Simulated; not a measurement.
A plane-wave DFT run (scalar-relativistic PAW potentials unless the input names others): input and command.

```yaml
crystal:
  lattice:
    - [2.1274599259, 1.2282895609, 7.424920339]
    - [-2.1274599259, 1.2282895609, 7.424920339]
    - [0.0, -2.4565791218, 7.424920339]
  atoms:
    - { symbol: Cs, position: [0.2654212506, 0.2654212506, 0.2654212506] }
    - { symbol: Cs, position: [0.7345787494, 0.7345787494, 0.7345787494] }
    - { symbol: O, position: [0.0, 0.0, 0.0] }
basis:
  ecutwfc: 420
kpoints:
  mp_grid: { grid: [6, 6, 6] }
hamiltonian:
  xc: pbe
scf:
  occupations: { method: fermi_dirac, width: 0.3 }
  n_extra_bands: 0
  max_iter: 60
output:
  forces: true
  eigenvalues: true
  stress: true
```

```bash
dft run input.yaml --threads 1 --pin off --max-ram 2560MiB --backend cpu --events-out ev --progress --plain --runs-dir out
```

What will the program do with this input?

The program refuses it, because of too few bands (scf.n_extra_bands: not typed → 0). Also changed, but not at fault: scf.occupations: {"method": "gaussian", "width": 0.02} → {"method": "fermi_dirac", "width": 0.3}. With the sound run's settings it is accepted.

Abridged log:
```
Error: inconsistent input (scf.n_extra_bands, scf.occupations.method): n_bands = 12 leaves no empty band above the 12 bands per channel that the deck's 24 electrons occupy, and the occupations search for the Fermi level (a smearing at a finite width, or tetrahedra): a level found among occupied bands alone can fill a metal as an insulator; raise scf.n_extra_bands until at least 13 bands are solved (omitted, it auto-derives to 18) (see scf.n_extra_bands in the input reference)
```